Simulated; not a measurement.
Input and command of a calculation (plane waves; scalar-relativistic PAW potentials unless the input names others):

```yaml
crystal:
  lattice:
    - [6.393255, -0.015505, 0.015513]
    - [3.18051, -0.027897, -5.556114]
    - [3.180506, 5.556117, 0.027901]
  atoms:
    - { symbol: Al, position: [0.0021889189, 0.5312544813, 0.5084362608] }
    - { symbol: Al, position: [0.2031926517, 0.0145695945, 0.514052802] }
    - { symbol: Al, position: [0.5113319245, 0.4459472712, 0.5016515523] }
    - { symbol: Al, position: [0.0021893786, 0.0089518138, 0.0307381439] }
    - { symbol: Al, position: [0.2698122044, 0.4977250891, 0.9972102161] }
    - { symbol: Ni, position: [0.7710551163, 0.9884379826, 0.4879210977] }
    - { symbol: Al, position: [0.5113325095, 0.0021672944, 0.9454309712] }
    - { symbol: Al, position: [0.7463608133, 0.4935837303, 0.9930693808] }
    - { symbol: Ni, position: [0.2916103538, 0.7473066048, 0.246790388] }
    - { symbol: Ni, position: [0.4782809045, 0.2291458574, 0.2494981884] }
    - { symbol: Al, position: [0.7185061021, 0.7658539161, 0.2653383277] }
    - { symbol: Ni, position: [0.2255974081, 0.2478285584, 0.7473119864] }
    - { symbol: Ni, position: [0.4782795082, 0.7500154931, 0.7286299155] }
    - { symbol: Ni, position: [0.0144342522, 0.2765445651, 0.2481541876] }
    - { symbol: Ni, position: [0.7551068254, 0.2559977778, 0.7554811771] }
    - { symbol: Ni, position: [0.0144341728, 0.7486702498, 0.776028538] }
basis:
  ecutwfc: 420
kpoints:
  mp_grid: { grid: [7, 6, 5] }
hamiltonian:
  xc: pbe
scf:
  occupations: { method: gaussian, width: 0.1 }
  max_iter: 80
output:
  forces: true
  eigenvalues: true
  stress: true
magnetization:
  spin_polarized: 2.5
```

```bash
dft run input.yaml --threads 4 --pin off --max-ram 9216MiB --backend cpu --events-out ev --progress --plain --runs-dir out
```

Q: What is wrong with this input?

A: The program refuses it, because of a value of the wrong type (magnetization.spin_polarized: not typed → 2.5). Without that key it is accepted.

Abridged log:
```
Error: YAML parse error: error: line 37 column 19: invalid boolean (strict mode expects true/false)
  --> <input>:37:19
   |
35 |   stress: true
36 | magnetization:
37 |   spin_polarized: 2.5
   |                   ^ invalid boolean (strict mode expects true/false)
```